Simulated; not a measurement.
A plane-wave DFT run (scalar-relativistic PAW potentials unless the input names others): input and command.

```yaml
crystal:
  lattice:
    - [0.0, 3.0198426119, 3.0198426119]
    - [3.0198426119, 0.0, 3.0198426119]
    - [3.0198426119, 3.0198426119, 0.0]
  atoms:
    - { symbol: Hg, position: [0.0, 0.0, 0.0] }
    - { symbol: Te, position: [0.5, 0.5, 0.5] }
basis:
  ecutwfc: 420
kpoints:
  mp_grid: { grid: [12, 12, 12] }
hamiltonian:
  xc: pbe
  dispersion: d3bj
  pseudopotentials: { kind: nc }
scf:
  occupations: { method: gaussian, width: 0.1 }
  max_iter: 50
output:
  forces: true
  eigenvalues: true
  stress: true
magnetization:
  spin_polarized: true
  spin_orbit: true
```

```bash
dft run input.yaml --threads 2 --pin off --max-ram 5120MiB --backend cpu --events-out ev --progress --plain --runs-dir out
```

What is wrong with this input?

The program refuses it, because of spin-orbit coupling on scalar files and without noncollinear: true (magnetization: not typed → {"spin_polarized": true, "spin_orbit": true}; hamiltonian.pseudopotentials: not typed → {"kind": "nc"}). Without those keys it is accepted.

Abridged log:
```
Error: 2 input errors — fix all and re-run
  1. inconsistent input (magnetization.spin_orbit, magnetization.noncollinear): true requires noncollinear: true — spin–orbit coupling acts on 2-spinor wavefunctions; set both flags
  2. inconsistent input (magnetization.spin_orbit, hamiltonian.pseudopotentials.kind): true requires a fully-relativistic hamiltonian.pseudopotentials.kind (nc_fr or paw_fr), or kind: all_electron without datasets and paw, which then solves Dirac's equation on LAPW. paw_fr resolves this project's PAW files (source: dft) by j as it reads them
```